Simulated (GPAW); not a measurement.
# MoN2 (C2/m) in GPAW: band structure with LDA

Aim: the band structure of MoN2 with LDA.

All numbers are computed with GPAW 26.7.0; they aren't measurements. Logs are shortened: lines on timing, memory, paths and dates and some standing lists are left out, and cuts for length are marked. The log counts tension as positive stress, the text compression.

**1. The structure**

Symmetry: C2/m, No. 12, monoclinic system. The conventional cell has a = 10.729 Å, b = 3.738 Å, c = 4.185 Å, α = 90.00°, β = 112.27°, γ = 90.00°. Mo (site symmetry m) has 4 N at 1.84 to 2.01 Å as nearest neighbours. N (site symmetry m) is surrounded by 2 Mo at 1.84 to 2.01 Å. Around N (site symmetry m) lie 3 Mo at 1.97 to 2.16 Å.

The cell comes from a database or a generator and needn't be the stable form of this composition.

**2. Band structure, LDA**

File run.py:

```python
from ase import Atoms
from ase.dft.bandgap import bandgap
from ase.io import write
from ase.units import GPa
from gpaw import GPAW, PW

atoms = Atoms(['Mo', 'Mo', 'N', 'N', 'N', 'N'],
              cell=[[5.364707, -1.869004, 0.0],
                    [5.364707, 1.869004, 0.0],
                    [-1.585762, 0.0, 3.873205]],
              scaled_positions=[[0.616846, 0.616846, 0.307843],
                                [0.383154, 0.383154, 0.692157],
                                [0.584995, 0.584995, 0.844912],
                                [0.415005, 0.415005, 0.155088],
                                [0.833405, 0.833405, 0.55653],
                                [0.166595, 0.166595, 0.44347]],
              pbc=True)

calc = GPAW(mode=PW(800),
            xc='LDA',
            kpts={'size': (5, 5, 5), 'gamma': True},
            occupations={'name': 'fermi-dirac', 'width': 0.05},
            nbands=43,
            convergence={'density': 1e-05, 'energy': 1e-05},
            maxiter=150,
            txt='gpaw.txt')
atoms.calc = calc
energy = atoms.get_potential_energy()
forces = atoms.get_forces()
stress = atoms.get_stress()
calc.write('gs.gpw')
write('result.traj', atoms)
print(f'Energy: {energy:.6f} eV')
print('Forces (eV/A):')
print(forces.round(4))
print('Stress (GPa):', (stress / GPa).round(3))
print('Fermi level:', round(calc.get_fermi_level(), 4), 'eV')
print(f'Gap: {bandgap(calc)[0]:.4f} eV, direct: {bandgap(calc, direct=True)[0]:.4f} eV')

path = atoms.cell.bandpath('XGY,LGZ,NGM,RG', npoints=100, eps=1e-4)
bs_calc = calc.fixed_density(kpts=path, symmetry='off', nbands=62,
                             convergence={'bands': 'CBM+6.0', 'eigenstates': 1e-6}, txt='bands.txt')
bs = bs_calc.band_structure()
bs.write('bs.json')
print(f'Gap on the path: {bandgap(bs_calc)[0]:.4f} eV')
```

Potentials or basis: the program's PAW data sets (release 1.2.1) made for this functional, pw.

Command:

```sh
$ OMP_NUM_THREADS=1 python run.py
```

gpaw.txt:

```text
__  _  _
 | _ |_)|_||  |
 |__||  | ||/\| - 26.7.0

Input parameters:
  mode=PW(ecut=800.0),
  convergence={'density': 1e-05, 'energy': 1e-05},
  kpts=MonkhorstPack(size=(5, 5, 5), gamma=True),
  maxiter=150,
  nbands=43,
  occupations=Occupations(name='fermi-dirac', width=0.05),
  xc=XC(name='LDA')

Diagonalizing LCAO Hamiltonian
Converting LCAO to pw mode

                N
            Mo
       N                N
                   Mo
               N

Atoms  # Å, Bohr magnetons
|   | symbol |        x |         y |        z |    initial magnetic moments |
|---|--------|----------|-----------|----------|-----------------------------|
| 0 |     Mo | 6.130230 | -0.000000 | 1.192339 | ( 0.0000,  0.0000,  0.0000) |
| 1 |     Mo | 3.013422 |  0.000000 | 2.680866 | ( 0.0000,  0.0000,  0.0000) |
| 2 |      N | 4.936824 |  0.000000 | 3.272517 | ( 0.0000,  0.0000,  0.0000) |
| 3 |      N | 4.206828 |  0.000000 | 0.600688 | ( 0.0000,  0.0000,  0.0000) |
| 4 |      N | 8.059423 |  0.000000 | 2.155555 | ( 0.0000,  0.0000,  0.0000) |
| 5 |      N | 1.084229 |  0.000000 | 1.717650 | ( 0.0000,  0.0000,  0.0000) |

Unit cell  # Å
| periodic |         x |         y |        z |  lengths |     angles |
|----------|-----------|-----------|----------|----------|------------|
|      yes |  5.364707 | -1.869004 | 0.000000 | 5.680956 | 110.965167 |
|      yes |  5.364707 |  1.869004 | 0.000000 | 5.680956 | 110.965167 |
|      yes | -1.585762 |  0.000000 | 3.873205 | 4.185255 |  38.415532 |

Number of symmetries: 4
Symmetry operations  # r_c * U_cc + t_c -> r_c
|   | kind |            matrix            |
|---|------|------------------------------|
| 0 |  E   |  1, 0, 0,  0, 1, 0,  0, 0, 1 |
| 1 |  σ   |  0, 1, 0,  1, 0, 0,  0, 0, 1 |
| 2 |  C2  |  0,-1, 0, -1, 0, 0,  0, 0,-1 |
| 3 |  i   | -1, 0, 0,  0,-1, 0,  0, 0,-1 |

BZ-sampling:
  Number of BZ points: 125
  Number of IBZ points: 39

  Monkhorst-Pack size: [5, 5, 5]
  Monkhorst-Pack shift: [0, 0, 0]

K-points  # in reciprocal-cell coordinates
|     |                                coordinates |     weight |
|-----|--------------------------------------------|------------|
|   0 | (  0.00000000,   0.00000000,   0.00000000) | 0.00800000 |
|   1 | (  0.00000000,   0.00000000,   0.20000000) | 0.01600000 |
|   2 | (  0.00000000,   0.00000000,   0.40000000) | 0.01600000 |
|   3 | (  0.20000000,  -0.20000000,   0.00000000) | 0.01600000 |
|   4 | (  0.20000000,  -0.20000000,   0.20000000) | 0.03200000 |
|   5 | (  0.20000000,  -0.20000000,   0.40000000) | 0.03200000 |
|   6 | (  0.20000000,   0.00000000,  -0.40000000) | 0.03200000 |
|   7 | (  0.20000000,   0.00000000,  -0.20000000) | 0.03200000 |
|   8 | (  0.20000000,   0.00000000,   0.00000000) | 0.03200000 |
|   9 | (  0.20000000,   0.00000000,   0.20000000) | 0.03200000 |
| ... |                                            |            |
|  38 | (  0.40000000,   0.40000000,   0.40000000) | 0.01600000 |

Plane wave coefficients: 4018
Cutoff: 800.0 eV

Spin-components: 1 (collinear spins)
Bands:           43
Projectors:      32
Spin-degeneracy: 2
Datatype:        complex128

Parallelization:
  kpt:    1
  domain: 1
  band:   1

Density:
  Valence electrons: 48.0
  Components: 1
  Grid points: [40 40 28]
  Charge: 0.0  # |e|

Potential:
  Grid points: [40 40 28]

species:
  Mo:
    name:    Molybdenum
    Z:       42.0
    valence: 14
    core:    28
    charge:  0.0  # [|e|]
    compensation charges:
      type: gauss
      rc: 0.38  # [Å]
      lmax: 2
    cutoffs:
      filter: 2.16  # [Å]
      core: 1.42  # [Å]
    projectors
    | kind |    occ | energy [eV] | rcut [Å] |
    |------|--------|-------------|----------|
    |   4s |  2.000 |     -64.384 |    1.238 |
    |   5s |  1.000 |      -4.319 |    1.238 |
    |   4p |  6.000 |     -38.595 |    1.296 |
    |   5p |  0.000 |      -1.161 |    1.296 |
    |   4d |  5.000 |      -3.933 |    1.296 |
    |    d |        |      23.278 |    1.296 |

    Using partial waves for Mo as LCAO basis

  N:
    name:    Nitrogen
    Z:       7.0
    valence: 5
    core:    2
    charge:  0.0  # [|e|]
    compensation charges:
      type: gauss
      rc: 0.18  # [Å]
      lmax: 2
    cutoffs:
      filter: 1.11  # [Å]
      core: 0.96  # [Å]
    projectors
    | kind |    occ | energy [eV] | rcut [Å] |
    |------|--------|-------------|----------|
    |   2s |  2.000 |     -18.420 |    0.603 |
    |   2p |  3.000 |      -7.237 |    0.529 |
    |    s |        |       8.791 |    0.603 |
    |    p |        |      19.974 |    0.529 |
    |    d |        |       0.000 |    0.577 |

    Using partial waves for N as LCAO basis

Reference energy: -225923.123850  # eV

eigensolver:
  PPCG
  Converge bands: occupied
  niter=2

density mixing:
  MSR1-Mixer
  Pratt-step length: 0.05
  Maximum mixing coefficient: 0.75
  Old densities: 10
  SVD Regularization: 0.005
  Good broyden scale: 1.0
  Trust region scale: 1.0
  Backstep threshold: 4.0
  History deletion threshold: 6.0
  Fourier metric: weight=20.0, sigma=0.015

occupation numbers:
  Fermi-Dirac:
    width: 0.0500  # eV

poisson solver:
  ecut: 6400.0  # eV

xc functional:
  name: None

convergence criteria:
- Maximum integral of absolute [dens]ity change: 1e-05 electrons / valence electron
- Maximum [total energy] change in last 3 cyles: 1e-05 eV / valence electron
- Maximum integral of absolute [eigenst]ate change: 4e-08 eV^2 / valence electron
maximum number of iterations: 150

SCF iterations
|iter     | |      energy | eigst |  dens |
|---------|-|-------------|-------|-------|
|iter:   1| |  -78.120656 | +0.36 |       |
|iter:   2| |  -72.284416 | -1.22 | -0.63 |
|iter:   3| |  -63.401461 | -0.26 | -0.71 |
|iter:   4| |  -62.015931 | -1.25 | -1.06 |
|iter:   5| |  -61.843548 | -2.12 | -1.43 |
|iter:   6| |  -61.810738 | -2.59 | -1.81 |
|iter:   7| |  -61.786856 | -3.30 | -2.06 |
|iter:   8| |  -61.786575 | -4.82 | -2.79 |
|iter:   9| |  -61.786548c| -5.30 | -3.03 |
|iter:  10| |  -61.786523c| -6.66 | -3.56 |
|iter:  11| |  -61.786519c| -7.63c| -4.26 |
|iter:  12| |  -61.786520c| -8.31c| -4.72 |
|iter:  13| |  -61.786520c| -8.86c| -5.25c|

Converged in 13 steps
Energy contributions relative to reference atoms: (reference = -225923.123850)

Energy contributions:
  Kinetic:         -14.687789
  Coulomb:          -5.612583
  Zero:             -0.445550
  External:          0.000000
  Xc:              -41.032236
  Entropy:          -0.016724
  Spinorbit:         0.000000
  ----------------------------
  Free energy:     -61.794882
  Extrapolated:    -61.786520

dipole moment: (0.000005, -0.000000, 0.000002)  # |e|*Ang

Fermi level: 6.142
Eigenvalues  # (at kpt = [0.000, 0.000, 0.000])
| band index |      eig [eV] | occ [0-2] |
|------------|---------------|-----------|
|          0 |       -55.637 |     2.000 |
|        ... |               |           |
|         16 |         2.642 |     2.000 |
|         17 |         2.926 |     2.000 |
|         18 |         3.596 |     2.000 |
|         19 |         4.144 |     2.000 |
|         20 |         4.537 |     2.000 |
|         21 |         4.689 |     2.000 |
[... 8 lines left out ...]
|         30 |        10.416 |     0.000 |
|         31 |        11.179 |     0.000 |
|        ... |               |           |
|         42 |        22.072 |     0.000 |

No gap
No difference between direct/indirect transitions

Forces  # eV/Ang
|        x |       y |        z |
|----------|---------|----------|
|  0.17904 | 0.00000 | -0.44042 |  # Mo   0
| -0.17904 | 0.00000 |  0.44042 |  # Mo   1
| -0.76322 | 0.00000 |  0.65191 |  # N    2
|  0.76322 | 0.00000 | -0.65191 |  # N    3
| -0.26097 | 0.00000 |  0.36109 |  # N    4
|  0.26097 | 0.00000 | -0.36109 |  # N    5

Stress tensor  # eV/Ang^3
|        x |        y |        z |
|----------|----------|----------|
| 0.096907 | 0.000000 | 0.003277 |
| 0.000000 | 0.103563 | 0.000000 |
| 0.003277 | 0.000000 | 0.113817 |

# Writing to gs.gpw (mode='')
```

Wall time 9.4 min (1 thread of Arm Neoverse V1, shared host); peak memory 0.92 GiB.

Results:

```
Free energy             : -61.7949 eV
Pressure                : -16.8 GPa
Largest force           : 1.004 eV/Å
Band gap along the path : none (metal or under the smearing width)
```

Forces on the atoms (eV/Å):
```
Mo   0.179  0.000 -0.440
Mo  -0.179  0.000  0.440
N   -0.763  0.000  0.652
N    0.763  0.000 -0.652
N   -0.261  0.000  0.361
N    0.261  0.000 -0.361
```

Levels at the corners of the path, in eV from the Fermi level:
```csv
point,band 22,band 23,band 24,band 25,band 26,band 27
X,-1.40,-1.02,-0.98,1.15,1.37,1.78
Γ,-1.45,-0.64,-0.64,0.08,1.63,1.86
Y,-1.68,-0.72,-0.25,0.65,0.85,2.79
L,-2.38,-0.52,0.09,1.16,1.64,1.70
Γ,-1.45,-0.64,-0.64,0.08,1.63,1.86
Z,-0.94,-0.87,-0.35,0.18,1.28,2.59
N,-2.38,-0.52,0.09,1.16,1.64,1.70
Γ,-1.45,-0.64,-0.64,0.08,1.63,1.86
M,-1.26,-1.06,-0.44,-0.34,1.64,2.15
R,-1.40,-1.02,-0.98,1.15,1.37,1.78
Γ,-1.45,-0.64,-0.64,0.08,1.63,1.86
```

Caveat: forces of over 1 eV/Å show positions far from the minimum, so gaps and moduli don't describe the material at rest; the program warned that so skewed a cell can give wrong results.
